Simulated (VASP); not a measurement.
SrAlGe:

```
CELL_PARAMETERS angstrom
4.29652 0.00000 0.00000
-2.14826 3.72090 0.00000
0.00000 0.00000 4.77902
ATOMIC_POSITIONS crystal
Sr 0.00000 0.00000 0.00000
Ge 0.33333 0.66667 0.50000
Al 0.66667 0.33333 0.50000
```

The cell comes from a database or a generator and needn't be the stable form of this composition.

```yaml
Program: VASP 6.6.1
Task: single point
Functional: PBE
Potentials_or_basis: VASP PAW PBE potentials, release 64 (Sr_sv, Ge_d, Al)
Cutoff: 520 eV
k_mesh: 7 × 7 × 6
Occupations: fermi-dirac, width 0.05 eV
Spin: no spin polarisation
```

On this cell: pressure 0.8 GPa; largest force under 0.003 eV/Å; band gap on the k mesh none (metal or under the smearing width).

The same run follows on a disturbed copy (atoms moved at random, drawn with an rms of 0.05 Å):

```
Sr Ge Al
1.0
     4.29652    0.00000    0.00000
    -2.14826    3.72090    0.00000
     0.00000    0.00000    4.77902
Sr Ge Al
1 1 1
Direct
  0.00097 0.99368 0.99953
  0.33007 0.67046 0.50729
  0.65324 0.31870 0.50009
```

What does the disturbed cell give?

The energy (extrapolated to zero smearing) moves by +8.5 meV/atom; pressure 0.9 GPa; largest force 0.675 eV/Å; band gap on the k mesh none (metal or under the smearing width).

Forces on the atoms (eV/Å):
```
Sr  -0.119 -0.004  0.069
Ge   0.019 -0.663 -0.036
Al   0.100  0.667 -0.033
```

Stress tensor (GPa, compression positive):
```
 0.20  0.09 -0.02
 0.09  2.33 -0.03
-0.02 -0.03  0.24
```

Run times: of two timed runs behind this (PBE single point; inputs of 3 atoms), the shorter took 25 s of wall time and the longer 1.9 min, on one MPI rank of AMD EPYC 9R45 (Zen 5). Launch command: `mpirun -np 1 vasp_std > vasp.out`. The hosts were shared with other jobs, which can slow a run.
